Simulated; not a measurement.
Al$_{3}$Cu: what symmetry allows forces and stress to be

```
Al Cu
1.0
     3.91101   -0.09854   -0.15697
    -0.09854    3.94593   -0.09854
    -0.15697   -0.09854    3.91101
Al Cu
3 1
Cartesian
  -0.1524 1.9992 1.9868
  1.8978 -0.0985 1.8562
  1.8257 1.8482 -0.1031
  0.0844 0.0000 -0.0844
```

Method: DFT PBEsol, scalar-relativistic, plane waves, PAW.

Cutoff 420 eV; k points 10×10×10 on the computed 4-atom cell (Γ-centred); Gaussian smearing, width 0.10 eV; no spin polarisation.

This distorted cell has space group C2, with 2 operations.

Q: Without a calculation: in which directions can each atom feel a force?

A: A force must be left unchanged by every operation that keeps its atom in place, so it lies in the space that those operations leave fixed. Atoms that the group maps onto each other feel forces of one size.
| atom | site symmetry | operations at the site | equivalent to atom | allowed force (Cartesian) |
| --- | --- | --- | --- | --- |
| Al1 | 1 | 1 | 1 | any direction |
| Al2 | 2 | 2 | 2 | along (0.71, 0.00, -0.71) |
| Al3 | 1 | 1 | 1 | any direction |
| Cu4 | 2 | 2 | 4 | along (0.71, 0.00, -0.71) |

That leaves 5 independent force components of 12, tied by 1 condition that the forces sum to zero, so 4 remain. A relaxation in this cell that keeps the symmetry moves the atoms in these directions alone.

Q: And the stress tensor?

A: It must be invariant under the point group, which leaves 4 independent components: xx = zz, yz = xy.

Q: Do the computed values obey this?

A: Yes. Forces (eV/Å):
```
Al1 -0.306 -0.366 -0.539
Al2 -0.034  0.000  0.034
Al3  0.539  0.366  0.306
Cu4 -0.198  0.000  0.198
```

Stress (GPa, compression positive, xx yy zz yz xz xy): 0.20 -1.05 0.20 0.82 2.18 0.82. The program imposes the same operations on density, forces and stress, so this confirms the analysis and is no independent test of the calculation.

Run time: the PBEsol single point behind this (4 atoms in its input) took 12 s of wall time on one thread (processor not recorded). Launch command: `dft run input.yaml --threads 1 --pin off --max-ram 1331MiB --backend cpu --events-out ev --progress --plain --runs-dir out`. The program was a development build.
